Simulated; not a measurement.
**Pd$_{2}$B: how the free axis answers a strain**

Pd$_{2}$B, Pnnm, a = 4.701 Å, b = 5.081 Å, c = 3.117 Å. The structure is a COD entry; whether it is the stable form wasn't checked. The program: PBEsol, PAW, 420 eV, Γ-centred 8×8×12 mesh on 6 atoms, Gaussian smearing 0.10 eV; no spin polarisation. Series: uniaxial strain along c, with a, b and atoms relaxed; x is the strain in per cent. y is the change of a in per cent of 4.701 Å.

| x (%) | y (%) |
| --- | --- |
| -4.5 | 1.68 |
| -3.0 | 1.04 |
| -1.5 | 0.50 |
| 0.0 | 0.00 |
| 1.5 | -0.43 |
| 3.0 | -0.71 |
| 4.5 | ? |

Question: Fit y = c1 x + c2 x² to the other rows, say what c1 measures, and predict the missing y.

Answer: Least squares on the rows shown. y = −0.2945 x + 0.01770 x². So −c1 = 0.294 is Poisson's ratio for this pair of axes. Along b the same runs (not shown) give 0.40. At x = 4.5 the fit asked for gives -0.97 %. The run gave -0.85 %, so the fit is 0.12 % too low, 4.7 % of the span of the series, against an rms of 0.02 % on the fitted rows. The row lies outside the fitted range. With a term in x³ added, a fit to the same known rows predicts -0.91 %, which recovers part of the miss; the known rows don't hold the rest.

Wall times with 6 atoms in the input, where recorded: PBEsol single point, 29 s; PBEsol cell relaxation (6 runs), 2.9 to 3.6 min each. They ran on one thread of Arm Neoverse V1. The times give a sense of scale, and aren't a controlled comparison. The hosts were shared, and the program was a development build.
